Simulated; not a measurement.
**5 guesses for SiB6 and where they end**

Theory: DFT PBE, scalar-relativistic, plane waves, PAW. All cells share a 420 eV cutoff and Γ-centred k meshes spaced about 0.3 Å⁻¹ or finer (0.25 for metals, 2π included). No spin polarisation in the final relaxations.

Each guess was relaxed in cell and atoms at zero pressure, within the symmetry of its start. Temperature and zero-point effects are left out. Coordination counts B atoms around Si (those within 1.25 times the shortest such distance or 1.15 times the sum of covalent radii; the shortest distance is added where it is long for a bond).

| guess | made from | start group | V start (Å³/atom) | end group | V end (Å³/atom) | coordination at the end | gap on mesh (eV) | E over the lowest end (meV/atom) |
| --- | --- | --- | --- | --- | --- | --- | --- | --- |
| 1 | random cell | Amm2 | 9.6 | Cmmm | 8.2 | Si 8 | 0 | 41 |
| 2 | random cell | Cmmm | 10.1 | Cmmm | 8.7 | Si 10 | 0 | 160 |
| 3 | Ti6O type | P-31m | 10.0 | ? | ? | ? | ? | ? |
| 4 | random cell | Pm-3m | 10.0 | Pm-3m | 10.1 | Si 24 from 3.0 Å | 0.06 | 0 |
| 5 | random cell | P6/mmm | 9.1 | P6/mmm | 8.5 | Si 12 | 0 | 150 |

Guess 3 as it starts:

```
CELL_PARAMETERS angstrom
4.44339 0.00000 0.00000
-2.22170 3.84809 0.00000
0.00000 0.00000 4.10559
ATOMIC_POSITIONS crystal
Si 0.00000 0.00000 0.00000
B 0.33300 0.00000 0.25000
B 0.00000 0.33300 0.25000
B 0.66700 0.66700 0.25000
B 0.00000 0.66700 0.75000
B 0.66700 0.00000 0.75000
B 0.33300 0.33300 0.75000
```

Problem. Predict the end of this guess and its energy over the lowest end.

Solution. It ends in space group P6/mmm (No. 191), with a = 3.385 Å, c = 6.572 Å, 9.3 Å³/atom and no gap. It lies 97 meV/atom over the lowest end, above guess 1 and below guess 5. Counting B atoms around Si, this end has Si 12 and the lowest (guess 4) has Si 24 from 3.0 Å. This end holds B–B nets (shortest 1.69 Å); the lowest (guess 4) holds B–B bonds in all directions (shortest 1.65 Å).

```xyz
7
Lattice="3.3846 0.0000 0.0000 -1.6923 2.9311 0.0000 0.0000 0.0000 6.5720" Properties=species:S:1:pos:R:3 pbc="T T T"
Si    0.0000    0.0000    0.0000
B     1.6923    0.0000    1.5459
B    -0.8461    1.4656    1.5459
B     0.8461    1.4656    1.5459
B    -0.8461    1.4656    5.0261
B     1.6923    0.0000    5.0261
B     0.8461    1.4656    5.0261
```

Energies over the elements count from the elements' standard structures at the same level, with no fitted energy shifts.

Problem. Is the lowest end bound against the elements?

Solution. No: its formation energy is +0.455 eV/atom. The separate elements lie lower, so it is unstable against them.

For metals, differences of a few meV/atom aren't resolved. No dispersion correction is applied, so the spacing and binding between layers, chains or molecules are poorly described (P6/mmm at 9.3 Å³/atom), and this can change margins and order among such cells. Cells relaxed within their symmetry can be saddle points; a later kick test found a lower structure for SiB6 Pm-3m. The Pm-3m cell has the structure into which a cell as deposited in COD relaxes. Some types were kept out of the candidates beforehand, so the set may lack a known form.

The cubic cell wins among these five ends through its boron framework rather than through Si–B bonding. Linked B6 octahedra let electron-poor boron share electrons in multicentre bonds in all directions, while silicon sits in a cage with its nearest boron at 3.0 Å, too far for a normal bond. Such a framework needs two electrons per octahedron from the guest, so the tiny gap suggests that silicon acts as formally divalent and keeps its 3s pair. Close packing alone doesn't decide the order: the cubic end is the least dense, yet the densest, guess 1, comes second.

The formation energy of +0.455 eV/atom counts against this cubic cell, not against silicon hexaboride as a compound. The known SiB6 is a large orthorhombic structure built around boron icosahedra, which a seven-atom cell can't hold. The misfit between small silicon and its wide cage probably adds to the energy cost.

Cost: 14 of the runs behind this (inputs of 7 atoms; 1 unconverged or failed) lasted 8.3 to 64 s of wall time each (median 22 s), on one thread of Intel Xeon at 2.7 GHz. Launch command: `dft run input.yaml --threads 1 --pin off --max-ram 2560MiB --backend cpu --events-out ev --progress --plain --runs-dir out`. The hosts were shared, and the program was a development build.
